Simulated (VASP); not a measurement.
# HgS (F-43m) in VASP: a series of runs

One crystal, HgS, is run at these levels: PBE, PBE0(alpha); tasks: relaxation of cell and atoms, single point.

All numbers are computed with VASP 6.6.1; they aren't measurements. Logs are shortened: lines on timing, memory, paths and dates and some standing lists are left out, and cuts for length are marked.

## (1) The structure

It takes space group F-43m (No. 216, cubic). The conventional cell has a = 5.852 Å, b = 5.852 Å, c = 5.852 Å, α = 90.00°, β = 90.00°, γ = 90.00°. Hg (site symmetry -43m) has 4 S at 2.53 Å as nearest neighbours. S (site symmetry -43m) has 4 Hg at 2.53 Å as nearest neighbours.

Measurements of this composition are mostly on another form, of space group No. 152.

## (2) Relaxation of cell and atoms, PBE

The input, INCAR:

```
SYSTEM = HgS
ALGO     = Normal         ! electronic algorithm
EDIFF    = 1E-7           ! SCF threshold, eV
EDIFFG   = -0.005         ! ionic threshold
ENCUT    = 680            ! plane-wave cutoff, eV
GGA      = PE             ! functional
IBRION   = 2              ! ionic algorithm
ISIF     = 3              ! what is computed and relaxed
ISMEAR   = -1             ! smearing method
LASPH    = .True.         ! aspherical terms in the spheres
LCHARG   = .False.        ! write CHGCAR
LREAL    = .False.        ! projectors in reciprocal space
LWAVE    = .False.        ! write WAVECAR
NELM     = 60             ! most SCF steps
NSW      = 60             ! ionic steps
PREC     = Accurate       ! precision mode
SIGMA    = 0.05           ! smearing width, eV
```

The input, KPOINTS:

```
k-points
0
Gamma
  8 8 8
  0 0 0
```

The input, POSCAR:

```
HgS
1.0
    0.0000000000      2.9258500000      2.9258500000
    2.9258500000      0.0000000000      2.9258500000
    2.9258500000      2.9258500000      0.0000000000
Hg S
1 1
Direct
    0.0000000000      0.0000000000      0.0000000000
    0.7500000000      0.7500000000      0.7500000000
```

Potentials or basis: VASP PAW PBE potentials, release 64 (Hg_sv_GW, S_GW).

On the command line:

```console
cat potpaw_PBE.64/Hg_sv_GW/POTCAR potpaw_PBE.64/S_GW/POTCAR > POTCAR
mpirun -np 1 vasp_std > vasp.out
```

OUTCAR:

```text
SYSTEM = HgS
   EDIFF = 1E-7
   EDIFFG = -0.005
   ENCUT = 680
   GGA = PE
   IBRION = 2
   ISIF = 3
   ISMEAR = -1
   LASPH = .True.
   LREAL = .False.
   NELM = 60
   NSW = 60
   PREC = Accurate

 ion  position               nearest neighbor table
   1  0.000  0.000  0.000-   2 2.53   2 2.53   2 2.53   2 2.53
   2  0.750  0.750  0.750-   1 2.53   1 2.53   1 2.53   1 2.53

  LATTYP: Found a face centered cubic cell.
 ALAT       =     5.8517000000

  Lattice vectors:

 A1 = (   0.0000000000,   2.9258500000,   2.9258500000)
 A2 = (   2.9258500000,   0.0000000000,   2.9258500000)
 A3 = (   2.9258500000,   2.9258500000,   0.0000000000)

Analysis of symmetry for initial positions (statically):
=====================================================================
 Subroutine PRICEL returns:
 Original cell was already a primitive cell.

 Routine SETGRP: Setting up the symmetry group for a
 face centered cubic supercell.

 Subroutine GETGRP returns: Found 24 space group operations
 (whereof 24 operations were pure point group operations)
 out of a pool of 48 trial point group operations.

The static configuration has the point symmetry T_d .

Analysis of symmetry for dynamics (positions and initial velocities):
=====================================================================
 Subroutine PRICEL returns:
 Original cell was already a primitive cell.

 Routine SETGRP: Setting up the symmetry group for a
 face centered cubic supercell.

 Subroutine GETGRP returns: Found 24 space group operations
 (whereof 24 operations were pure point group operations)
 out of a pool of 48 trial point group operations.

The dynamic configuration has the point symmetry T_d .

 Subroutine INISYM returns: Found 24 space group operations
 (whereof 24 operations are pure point group operations),
 and found     1 'primitive' translations

----------------------------------------------------------------------------------------

                                     Primitive cell

  volume of cell :      50.0941

  direct lattice vectors                    reciprocal lattice vectors
     0.000000000  2.925850000  2.925850000    -0.170890510  0.170890510  0.170890510
     2.925850000  0.000000000  2.925850000     0.170890510 -0.170890510  0.170890510
     2.925850000  2.925850000  0.000000000     0.170890510  0.170890510 -0.170890510

  length of vectors
[... 93 lines left out ...]
   NELECT =      26.0000    total number of electrons
   NUPDOWN=      -1.0000    fix difference up-down
   EMIN   =  10.00;   EMAX   =-10.00  energy-range for DOS
   EFERMI =   0.00;   METHOD = LEGACY
   ISMEAR =    -1;   SIGMA  =   0.05  broadening in eV -4-tet -1-fermi 0-gaus
   EFERMI_NEDOS =   21; number of points for ismear=-14 and -15
   IALGO  =     38    algorithm
   IMIX   =      4    mixing-type and parameters
     AMIX     =   0.40;   BMIX     =  1.00
     AMIX_MAG =   1.60;   BMIX_MAG =  1.00
  volume/ion in A,a.u.               =      25.05       169.03
  Fermi-wavevector in a.u.,A,eV,Ry     =   1.315640  2.486200 23.550458  1.730910
  Thomas-Fermi vector in A             =   2.445809
   LORBIT       =      0    0 simple, 1 ext, 2 COOP (PROOUT), +10 PAW based schemes
   GGA     = PE    functional components
   LHFCALC =     F    Hartree Fock is set to
   AEXX    =    0.0000 exact exchange contribution
   IVDW    =     0    specifies the selected vdW correction
   LEPSILON=     F    determine dielectric tensor
   LRPA    =     F    only Hartree local field effects (RPA)
 conjugate gradient relaxation of ions
 non-spin polarized calculation
  energy-cutoff  :      680.00
  volume of cell :       50.09
 maximum number of plane-waves:      2044
   NGX = 17   NGY = 17   NGZ = 17

--------------------------------------- Ionic step        1  -------------------------------------------

 number of electron      26.0000001 magnetization

 Free energy of the ion-electron system (eV)
  ---------------------------------------------------
  ext. energy  EPLUGINS =         0.00000000
  ---------------------------------------------------
  free energy    TOTEN  =        -4.53804452 eV

  energy without entropy =       -4.53742550  energy(sigma->0) =       -4.53773501

------------------------ aborting loop because EDIFF is reached ----------------------------------------

  FORCE on cell =-STRESS in cart. coord.  units (eV):
  Direction    XX          YY          ZZ          XY          YZ          ZX
  --------------------------------------------------------------------------------------
  -------------------------------------------------------------------------------------
  Total        1.3246138      1.3246138      1.3246138      0.0000000      0.0000000      0.0000000
  in kB       42.3656336     42.3656336     42.3656336      0.0000000      0.0000000      0.0000000
  external PRESSURE =      42.3656336 kB  Pullay stress =       0.0000000 kB
[... 59 lines left out ...]
--------------------------------------- Ionic step        3  -------------------------------------------

 number of electron      26.0000000 magnetization

 Free energy of the ion-electron system (eV)
  ---------------------------------------------------
  ext. energy  EPLUGINS =         0.00000000
  ---------------------------------------------------
  free energy    TOTEN  =        -4.58341849 eV

  energy without entropy =       -4.58274414  energy(sigma->0) =       -4.58308132

 E-fermi :   2.9330     XC(G=0):  -9.1722

 val. band max:        2.8673720224   @ k =   0.0000   0.0000   0.0000
 cond. band min:       3.6030317008   @ k =   0.1250   0.0000   0.0000
 fundamental gap:      0.7356596784
 Fermi energy:         2.9329823216

 k-point     1 :       0.0000    0.0000    0.0000
  band No.  band energies     occupation
      1    -111.2345      2.00000
      2     -59.5999      2.00000
      3     -59.5999      2.00000
      4     -59.5999      2.00000
      5      -9.8986      2.00000
      6      -3.8020      2.00000
[... 457 lines left out ...]
      4     -59.6001      2.00000
      5      -9.3577      2.00000
      6      -3.5700      2.00000
[... 9 lines left out ...]
     16       9.4337      0.00000
     17      10.8064      0.00000

 [... further k-points ...]

------------------------ aborting loop because EDIFF is reached ----------------------------------------

  FORCE on cell =-STRESS in cart. coord.  units (eV):
  Direction    XX          YY          ZZ          XY          YZ          ZX
  --------------------------------------------------------------------------------------
  -------------------------------------------------------------------------------------
  Total        0.0049922      0.0049922      0.0049922      0.0000000      0.0000000      0.0000000
  in kB        0.1487576      0.1487576      0.1487576      0.0000000      0.0000000      0.0000000
  external PRESSURE =       0.1487576 kB  Pullay stress =       0.0000000 kB
[... 17 lines left out ...]
  FREE ENERGIE OF THE ION-ELECTRON SYSTEM (eV)
  ---------------------------------------------------
  free  energy   TOTEN  =        -4.5834184874 eV

  energy  without entropy=       -4.5827441433  energy(sigma->0) =       -4.58308132

 reached required accuracy - stopping structural energy minimisation
```

OSZICAR:

```text
N       E                     dE             d eps       ncg     rms          rms(c)
DAV:   1     0.419976376496E+03    0.41998E+03   -0.16737E+04   994   0.216E+03
DAV:   2     0.474933063174E+02   -0.37248E+03   -0.36158E+03   987   0.717E+02
DAV:   3    -0.320740503565E+01   -0.50701E+02   -0.50256E+02  1568   0.221E+02
DAV:   4    -0.488724294875E+01   -0.16798E+01   -0.16775E+01  1161   0.491E+01
[... 32 lines left out ...]
DAV:   7    -0.458341987102E+01   -0.22193E-04   -0.22216E-05  1341   0.635E-02    0.239E-02
DAV:   8    -0.458342036305E+01   -0.49202E-06   -0.29437E-06  1596   0.255E-02    0.953E-03
DAV:   9    -0.458341882035E+01    0.15427E-05   -0.18774E-06  1485   0.263E-02    0.610E-03
DAV:  10    -0.458341852717E+01    0.29319E-06   -0.64059E-08   708   0.306E-03    0.355E-03
DAV:  11    -0.458341848737E+01    0.39791E-07   -0.54621E-08   744   0.345E-03
   3 F= -.45834185E+01 E0= -.45830813E+01  d E =-.453740E-01
```

CONTCAR:

```text
HgS
   1.00000000000000
    -0.0000000000000000    2.9956971183353982    2.9956971183353982
     2.9956971183353982    0.0000000000000000    2.9956971183353982
     2.9956971183353982    2.9956971183353982    0.0000000000000000
  Hg              S
     1     1
Direct
     0.0000000000000000    0.0000000000000000    0.0000000000000000
     0.7500000000000000    0.7500000000000000    0.7500000000000000

  0.00000000E+00  0.00000000E+00  0.00000000E+00
  0.00000000E+00  0.00000000E+00  0.00000000E+00
```

Wall time 3.5 min (1 thread of AMD EPYC 7R43 (Zen 3), shared host); peak memory 0.2 GiB.

Results:

| Property | Result |
| --- | --- |
| Free energy | -4.5834 eV |
| Relaxed volume | 26.88 Å³/atom |
| Relaxed cell | a = 4.237 Å, b = 4.237 Å, c = 4.237 Å, α = 60.00°, β = 60.00°, γ = 60.00° |
| Space group after relaxing (to 0.05 Å) | F-43m (No. 216) |
| Energy gained by relaxing | 22.7 meV/atom |
| Ionic steps | 3 |
| Pressure after relaxing | 0.0 GPa |
| Band gap on the k mesh | none (metal or under the smearing width) |

Step by step:
```
step  energy change (eV)  largest force (eV/Å)  pressure (GPa)  volume (Å³)
   1              0.0000                0.0000            4.24        50.09
   2             -0.0409                0.0000           -1.10        55.05
   3             -0.0454                0.0000            0.01        53.77
```

Final structure:
```
Hg S
1.0
     0.00000    2.99570    2.99570
     2.99570    0.00000    2.99570
     2.99570    2.99570    0.00000
Hg S
1 1
Cartesian
  0.0000 0.0000 0.0000
  4.4935 4.4935 4.4935
```

Levels at points of the mesh, in eV from the Fermi level:
| k point | band 10 | band 11 | band 12 | band 13 | band 14 | band 15 | band 16 | band 17 |
| --- | --- | --- | --- | --- | --- | --- | --- | --- |
| (0.00, 0.00, 0.00) | -5.96 | -0.61 | -0.07 | -0.07 | -0.07 | 6.05 | 6.05 | 6.05 |
| (0.50, 0.00, 0.00) | -5.62 | -5.09 | -0.91 | -0.91 | 1.50 | 6.71 | 6.73 | 6.73 |
| (0.50, 0.50, 0.00) | -5.59 | -4.61 | -2.11 | -2.11 | 3.05 | 3.51 | 8.34 | 9.86 |

The run has no spin-orbit coupling, so splittings on Hg are missing. PBE usually gives volumes a little too large and moduli too small.

## (3) Relaxation of cell and atoms, PBE

The input, INCAR:

```
PREC = Accurate
ENCUT = 630
EDIFF = 1E-6
ISMEAR = -1
SIGMA = 0.05
LREAL = False
LASPH = True
NELM = 60
ALGO = Normal
ISIF = 3
LWAVE = False
LCHARG = False
GGA = PE
IBRION = 2
NSW = 40
EDIFFG = -0.005
```

The input, KPOINTS:

```
regular mesh
0
Gamma
  8 8 8
```

POSCAR is that of step 2.

Potentials or basis: VASP PAW PBE potentials, release 64 (Hg_sv_GW, S_GW).

On the command line:

```console
cat potpaw_PBE.64/Hg_sv_GW/POTCAR potpaw_PBE.64/S_GW/POTCAR > POTCAR
mpirun -np 1 vasp_std > vasp.out
```

Run time: 3.2 min. Hardware: 1 thread of AMD EPYC 7R43 (Zen 3), shared host; peak memory 0.19 GiB.

The run converged. Its results:

* Free energy: -4.5846 eV
* Relaxed volume: 26.91 Å³/atom
* Relaxed cell: a = 4.238 Å, b = 4.238 Å, c = 4.238 Å, α = 60.00°, β = 60.00°, γ = 60.00°
* Space group after relaxing (to 0.05 Å): F-43m (No. 216)
* Energy gained by relaxing: 23.3 meV/atom
* Ionic steps: 3
* Pressure after relaxing: 0.0 GPa
* Band gap on the k mesh: none (metal or under the smearing width)

The path:
```tsv
step	energy change (eV)	largest force (eV/Å)	pressure (GPa)	volume (Å³)
1	0.0000	0.0000	4.27	50.09
2	-0.0421	0.0000	-1.13	55.09
3	-0.0466	0.0000	0.01	53.81
```

Final structure:
```yaml
crystal:
  lattice:
    - [0.00000, 2.99650, 2.99650]
    - [2.99650, 0.00000, 2.99650]
    - [2.99650, 2.99650, 0.00000]
  atoms:
    - { symbol: Hg, position: [0.00000, 0.00000, 0.00000] }
    - { symbol: S, position: [0.75000, 0.75000, 0.75000] }
```

Levels at points of the mesh, in eV from the Fermi level:
```
           k point  band 9  band 10  band 11  band 12  band 13  band 14  band 15  band 16  band 17
(0.00, 0.00, 0.00)   -5.96    -5.96    -0.61    -0.07    -0.07    -0.07     6.05     6.05     6.05
(0.50, 0.00, 0.00)   -5.90    -5.61    -5.08    -0.91    -0.91     1.50     6.71     6.73     6.73
(0.50, 0.50, 0.00)   -5.83    -5.59    -4.60    -2.10    -2.10     3.05     3.52     8.34     9.86
```

Spin-orbit coupling is left out, which matters for the levels of Hg. Zero-point motion and thermal expansion aren't in these numbers.

(Continued in part 2 of 2.)
